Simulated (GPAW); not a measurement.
Crystal: InRh.

```
In Rh
1.0
     3.19600    0.00000    0.00000
     0.00000    3.19600    0.00000
     0.00000    0.00000    3.19600
In Rh
1 1
Direct
  0.50000 0.50000 0.50000
  0.00000 0.00000 0.00000
```

| Quantity | Value |
| --- | --- |
| Program | GPAW 26.7.0 |
| Task | single point |
| Functional | PBE |
| Potentials or basis | GPAW PAW data sets (gpaw-data 1.2.1) |
| Cutoff | 600 eV |
| Basis | pw |
| k mesh | 8 × 8 × 8 |
| Occupations | fermi-dirac, width 0.05 eV |
| Spin | no spin polarisation |

On this cell: pressure 6.8 GPa; largest force zero by symmetry; band gap on the k mesh none (metal or under the smearing width).

The same run follows on a disturbed copy (atoms moved at random, drawn with an rms of 0.05 Å):

```
In Rh
1.0
     3.19600    0.00000    0.00000
     0.00000    3.19600    0.00000
     0.00000    0.00000    3.19600
In Rh
1 1
Direct
  0.47901 0.49434 0.48482
  0.99671 0.98685 0.99456
```

Problem. What changes?

Solution. The energy (extrapolated to zero smearing) moves by +7.9 meV/atom; pressure 7.2 GPa; largest force 0.461 eV/Å; band gap on the k mesh none (metal or under the smearing width).

Forces on the atoms (eV/Å):
```
In   0.378 -0.162  0.210
Rh  -0.378  0.162 -0.210
```

Stress tensor (GPa, compression positive):
```
 7.05 -0.20  0.25
-0.20  7.25 -0.11
 0.25 -0.11  7.22
```

Of two timed runs behind this (PBE single point; inputs of 2 atoms), the shorter took 17 s of wall time and the longer 1.8 min, on one thread of Arm Neoverse V1. The hosts were shared with other jobs.
